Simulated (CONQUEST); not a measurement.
# VO2 (Pnnm) in CONQUEST: reference runs

Reference runs on VO2: the cell as given and a disturbed copy.

Everything below comes from runs of CONQUEST 1.3. Logs are shortened: lines on timing, memory, paths and dates and some standing lists are left out, and cuts for length are marked.

## 1. Starting point

It takes space group Pnnm (No. 58, orthorhombic). The conventional cell has a = 4.479 Å, b = 4.530 Å, c = 3.038 Å, α = 90.00°, β = 90.00°, γ = 90.00°. V (site symmetry 2/m) is surrounded by 6 O at 1.91 to 1.99 Å. Around O (site symmetry m) lie 3 V at 1.91 to 1.99 Å.

The cell is a database's computed one.

## 2. Single point, PBE, collinear spin, ferromagnetic start

The input, Conquest_input:

```
IO.Title VO2
IO.Coordinates coords.dat
IO.FractionalAtomicCoords T
IO.Iprint 2
IO.Iprint_init 1
General.NumberOfSpecies 2
General.PseudopotentialType hamann
AtomMove.TypeOfRun static
AtomMove.FullStress T
Grid.GridCutoff 150
DM.SolutionMethod diagon
Diag.MPMesh T
Diag.GammaCentred T
Diag.MPMeshX 9
Diag.MPMeshY 6
Diag.MPMeshZ 6
Diag.kT 0.00183747
minE.SCTolerance 1e-6
SC.MaxIters 100
IO.AtomChargeOutput T
Spin.SpinPolarised T
Spin.FixSpin F
SC.LinearMixingFactor 0.3
SC.MaxPulay 8
IO.DumpChargeDensity T
IO.DumpESPot T
%block ChemicalSpeciesLabel
1 50.940 V
2 16.000 O
%endblock
%block V
Atom.SpinNeUp 7.5000
Atom.SpinNeDn 5.5000
%endblock
%block O
Atom.SpinNeUp 3.0000
Atom.SpinNeDn 3.0000
%endblock
```

The input, coords.dat:

```
    5.7400620008     0.0000000000     0.0000000000
    0.0000000000     8.4636184396     0.0000000000
    0.0000000000     0.0000000000     8.5595371582
6
  0.0000000000   0.5000000000   0.5000000000 1 T T T
  0.5000000000   0.0000000000   0.0000000000 1 T T T
  0.0000000000   0.7902670000   0.1916740000 2 T T T
  0.0000000000   0.2097330000   0.8083260000 2 T T T
  0.5000000000   0.7097330000   0.6916740000 2 T T T
  0.5000000000   0.2902670000   0.3083260000 2 T T T
```

Potentials or basis: PseudoDojo NC PBE, DZP, grid cutoff 150 Ha.

Command:

```sh
$ OMP_NUM_THREADS=1 Conquest
```

The program printed:

```text
Simulation cell dimensions:     5.7401 a0 x     8.4636 a0 x     8.5595 a0

      Atomic coordinates (a0)
         Atom         X         Y         Z  Species
            1    0.0000    4.2318    4.2798        1
            2    2.8700    0.0000    0.0000        1
            3    0.0000    6.6885    1.6406        2
            4    0.0000    1.7751    6.9189        2
            5    2.8700    6.0069    5.9204        2
            6    2.8700    2.4567    2.6391        2

         Monkhorst-Pack mesh:   9 x   6 x   6 gamma-centred
        This calculation includes non-local pseudopotentials,
         with a maximum core radius of      7.77591621

    Job title: VO2
    Job to be run: static calculation

    Ground state search:
      Support functions represented with PAO basis
      1:1 PAO to SF mapping
      Spin-polarised electrons; population difference free
      Solving for the K matrix using diagonalisation
      Using Fermi-Dirac smearing

    Integration grid size:     32 x   48 x   48

    Integration grid spacing:  0.179 a0 x 0.176 a0 x 0.178 a0

    Number of species:  2
    --------------------------------------------------------
    |   #  mass (au)  Charge (e)  SF Rad (a0)  NSF  Label  |
    --------------------------------------------------------
    |   1     50.940      13.000        8.072   19  V      |
    |   2     16.000       6.000        5.202   13  O      |
    --------------------------------------------------------
          SCF tolerance:                 0.00000100
          SCF iterations:               100

    The functional used will be GGA PBE96

           radial cut-off to be used is taken to be max PAO cut-off radius for this species:    7.775916

           greatest ang. mom. for making density from PAOs:  2

           radial cut-off to be used is taken to be max PAO cut-off radius for this species:    4.914330

           greatest ang. mom. for making density from PAOs:  2
    Minimum blocs/proc is     1152. Maximum blocs/proc is     1152
    set_atom_dens: In set_atomic_density, electrons (spin=1):      27.000000000000
    set_atom_dens: In set_atomic_density, electrons (spin=2):      23.000000000000
 matrix_size & matrix_size_padH =           90          90

    Screened ion int: energy:    -167.086032384508 Ha

    new_SC_potl: Starting.  Tolerance:  0.10000E-05

    PulayMixSC: Starting Pulay mixing, A_up =  0.300 A_dn =  0.300
    PulayMixSC: Spin populations are to be relaxed.
          Harris-Foulkes Energy            :      -214.144436334390889 Ha
          GroundState Energy (E-(1/2)TS)   :      -214.145097462082589 Ha
          Free Energy (E-TS)               :      -214.145758589774289 Ha
          DFT Total Energy                 :      -213.123594605435528 Ha
          Total number of electrons        :        49.999999999999133
          Number of electrons spin up      :        26.999999999999812
          Number of electrons spin down    :        22.999999999999321
          Spin polarisation (NeUP - NeDN)  :         4.000000000000490
    PulayMixSC: Pulay iteration     1 residual:              0.10938E-01
          Harris-Foulkes Energy            :      -213.935575450505553 Ha
          GroundState Energy (E-(1/2)TS)   :      -213.936369840472850 Ha
          Free Energy (E-TS)               :      -213.937164230440146 Ha
          DFT Total Energy                 :      -213.577414889597605 Ha
          Total number of electrons        :        50.000004354333811
          Number of electrons spin up      :        26.700002292584273
          Number of electrons spin down    :        23.300002061749542
          Spin polarisation (NeUP - NeDN)  :         3.400000230834731
    PulayMixSC: Pulay iteration     2 residual:              0.65854E-02
          Harris-Foulkes Energy            :      -213.908890934288593 Ha
          GroundState Energy (E-(1/2)TS)   :      -213.909574457409917 Ha
          Free Energy (E-TS)               :      -213.910257980531242 Ha
          DFT Total Energy                 :      -213.852689191026855 Ha
          Total number of electrons        :        50.000006722816380
          Number of electrons spin up      :        26.571227626488877
          Number of electrons spin down    :        23.428779096327503
          Spin polarisation (NeUP - NeDN)  :         3.142448530161374
    PulayMixSC: Pulay iteration     3 residual:              0.37027E-02
          Harris-Foulkes Energy            :      -213.914630542855946 Ha
          GroundState Energy (E-(1/2)TS)   :      -213.915456756808112 Ha
          Free Energy (E-TS)               :      -213.916282970760307 Ha
          DFT Total Energy                 :      -213.832963594914474 Ha
          Total number of electrons        :        50.000012672857821
          Number of electrons spin up      :        26.185683713177767
          Number of electrons spin down    :        23.814328959680051
          Spin polarisation (NeUP - NeDN)  :         2.371354753497716
    PulayMixSC: Pulay iteration     4 residual:              0.28854E-02
          Harris-Foulkes Energy            :      -213.904171866979738 Ha
          GroundState Energy (E-(1/2)TS)   :      -213.904967160356279 Ha
          Free Energy (E-TS)               :      -213.905762453732791 Ha
          DFT Total Energy                 :      -213.903960377602061 Ha
          Total number of electrons        :        50.000016529739014
          Number of electrons spin up      :        25.966198808387588
          Number of electrons spin down    :        24.033817721351429
          Spin polarisation (NeUP - NeDN)  :         1.932381087036159
    PulayMixSC: Pulay iteration     5 residual:              0.25755E-03
          Harris-Foulkes Energy            :      -213.904153469894482 Ha
          GroundState Energy (E-(1/2)TS)   :      -213.904952349347013 Ha
          Free Energy (E-TS)               :      -213.905751228799573 Ha
          DFT Total Energy                 :      -213.904052083908653 Ha
          Total number of electrons        :        50.000015956295385
          Number of electrons spin up      :        25.988058126406543
          Number of electrons spin down    :        24.011957829888839
          Spin polarisation (NeUP - NeDN)  :         1.976100296517703
    PulayMixSC: Pulay iteration     6 residual:              0.16292E-03
          Harris-Foulkes Energy            :      -213.904158758853441 Ha
          GroundState Energy (E-(1/2)TS)   :      -213.904953816880322 Ha
          Free Energy (E-TS)               :      -213.905748874907204 Ha
          DFT Total Energy                 :      -213.904158777243481 Ha
          Total number of electrons        :        50.000015751688480
          Number of electrons spin up      :        25.997326228884589
          Number of electrons spin down    :        24.002689522803895
          Spin polarisation (NeUP - NeDN)  :         1.994636706080694
    PulayMixSC: Pulay iteration     7 residual:              0.37997E-04
          Harris-Foulkes Energy            :      -213.904158564119314 Ha
          GroundState Energy (E-(1/2)TS)   :      -213.904954596503416 Ha
          Free Energy (E-TS)               :      -213.905750628887546 Ha
          DFT Total Energy                 :      -213.904158762003306 Ha
          Total number of electrons        :        50.000015013628612
          Number of electrons spin up      :        26.000461356180281
          Number of electrons spin down    :        23.999553657448327
          Spin polarisation (NeUP - NeDN)  :         2.000907698731954
    PulayMixSC: Pulay iteration     8 residual:              0.14766E-04
          Harris-Foulkes Energy            :      -213.904157964604337 Ha
          GroundState Energy (E-(1/2)TS)   :      -213.904954445095825 Ha
          Free Energy (E-TS)               :      -213.905750925587313 Ha
          DFT Total Energy                 :      -213.904157688439142 Ha
          Total number of electrons        :        50.000015463271176
          Number of electrons spin up      :        26.001081590301208
          Number of electrons spin down    :        23.998933872969967
          Spin polarisation (NeUP - NeDN)  :         2.002147717331241
    PulayMixSC: Pulay iteration     9 residual:              0.98996E-05
          Harris-Foulkes Energy            :      -213.904156594728818 Ha
          GroundState Energy (E-(1/2)TS)   :      -213.904953696225334 Ha
          Free Energy (E-TS)               :      -213.905750797721879 Ha
          DFT Total Energy                 :      -213.904156376646881 Ha
          Total number of electrons        :        50.000015976297284
          Number of electrons spin up      :        26.000384561034505
          Number of electrons spin down    :        23.999631415262780
          Spin polarisation (NeUP - NeDN)  :         2.000753145771725
    PulayMixSC: Pulay iteration    10 residual:              0.53516E-05
          Harris-Foulkes Energy            :      -213.904156988574528 Ha
          GroundState Energy (E-(1/2)TS)   :      -213.904954009787332 Ha
          Free Energy (E-TS)               :      -213.905751031000136 Ha
          DFT Total Energy                 :      -213.904155696062958 Ha
          Total number of electrons        :        50.000015780447228
          Number of electrons spin up      :        26.000188314547717
          Number of electrons spin down    :        23.999827465899514
          Spin polarisation (NeUP - NeDN)  :         2.000360848648203
    PulayMixSC: Pulay iteration    11 residual:              0.12094E-04
          Harris-Foulkes Energy            :      -213.904157009793892 Ha
          GroundState Energy (E-(1/2)TS)   :      -213.904953985579255 Ha
          Free Energy (E-TS)               :      -213.905750961364618 Ha
          DFT Total Energy                 :      -213.904156867531640 Ha
          Total number of electrons        :        50.000015283049287
          Number of electrons spin up      :        25.999894228188321
          Number of electrons spin down    :        24.000121054860966
          Spin polarisation (NeUP - NeDN)  :         1.999773173327355
    PulayMixSC: Pulay iteration    12 residual:              0.35784E-05
          Harris-Foulkes Energy            :      -213.904156727623331 Ha
          GroundState Energy (E-(1/2)TS)   :      -213.904953813282418 Ha
          Free Energy (E-TS)               :      -213.905750898941477 Ha
          DFT Total Energy                 :      -213.904156727736535 Ha
          Total number of electrons        :        50.000015388662618
          Number of electrons spin up      :        25.999926735688938
          Number of electrons spin down    :        24.000088652973684
          Spin polarisation (NeUP - NeDN)  :         1.999838082715254
    PulayMixSC: Pulay iteration    13 residual:              0.58112E-06
    PulayMixSC: Reached SCF tolerance of  0.58112E-06 after     13 iterations
      | Number of electrons (u/d)=        25.999927       24.000089
      |* band energy as 2Tr[K.H] =       -49.164785784892189 Ha
      |  screened ion-ion energy =      -167.086032384507803 Ha
      |  Ha correction           =         0.237889280828296 Ha
      |  XC correction           =         2.108773968187603 Ha
      | GS Energy as E-(1/2)TS   =      -213.904953813282418 Ha
      | Free Energy as E-TS      =      -213.905750898941477 Ha
      |* Harris-Foulkes energy   =      -213.904156727623331 Ha
      |* DFT total energy        =      -213.904156727736535 Ha
      |  estimated accuracy      =         0.000000000113204 Ha

    force: Forces on atoms (Ha/a0)
    force:  Atom   X              Y              Z
    force:     1   0.0000000000  -0.0000000000  -0.0000000000
    force:     2  -0.0000000000   0.0000000000   0.0000000000
    force:     3  -0.0000000000   0.0050300558  -0.0026001340
    force:     4   0.0000000000  -0.0050300558   0.0026001340
    force:     5  -0.0000000000  -0.0050300572  -0.0026001354
    force:     6  -0.0000000000   0.0050300572   0.0026001354

    force: Maximum force :        0.00503006(Ha/a0) on atom         5 in y direction
    force: Force Residual:        0.00462329 Ha/a0
    force: Total stress:         17.50408105     0.00000000     0.00000000 GPa
                             0.00000000     1.71364081    -0.00001413
                             0.00000000    -0.00001413     0.91450815
    force: Average pressure:     -6.71074334 GPa

    force: Finished force
    get_E_and_F: Change in energy during last step of electronic optimisation:  0.28217E-06

    BIBLIOGRAPHY: Please consider citing the following references in the conquest.bib file

    CONQUEST:         Bowler2002pt, Miyazaki2004, Nakata2020
    Basis:            Bowler2019
    DM:               Bowler:2006xr
    Pseudopotentials: Hamann2013, Bowler2019
    XC functional:    Perdew1996
```

Wall time 10 min (1 thread of AMD EPYC 7B13 (Zen 3), shared host); peak memory 1.1 GiB.

Results:

```yaml
Free_energy: -5820.6720 eV
Pressure: -6.7 GPa
Largest_force: 0.291 eV/Å
Band_gap_on_the_k_mesh: none (metal or under the smearing width)
Net_moment: 2.00 μB per cell
Site_moments: V +1.26; O -0.13 μB
Mulliken_charges: V +1.68; O -0.84 e
```

Forces on the atoms (eV/Å):
```
V    0.000  0.000  0.000
V    0.000  0.000  0.000
O    0.000  0.259 -0.134
O    0.000 -0.259  0.134
O    0.000 -0.259 -0.134
O    0.000  0.259  0.134
```

Stress tensor (GPa, compression positive):
```
-17.50   0.00   0.00
  0.00  -1.71   0.00
  0.00   0.00  -0.91
```

Caveat: Mulliken charges move with the basis; the basis of atomic orbitals isn't converged, which shifts pressures, moduli and gaps; semilocal functionals often make such compounds metallic where correlation or magnetic order opens a gap, which also shifts bond lengths. With open d or f shells a metallic result of PBE can be an artefact of self-interaction; +U or a hybrid may open a gap.

(Part 1 of 2 ends here.)
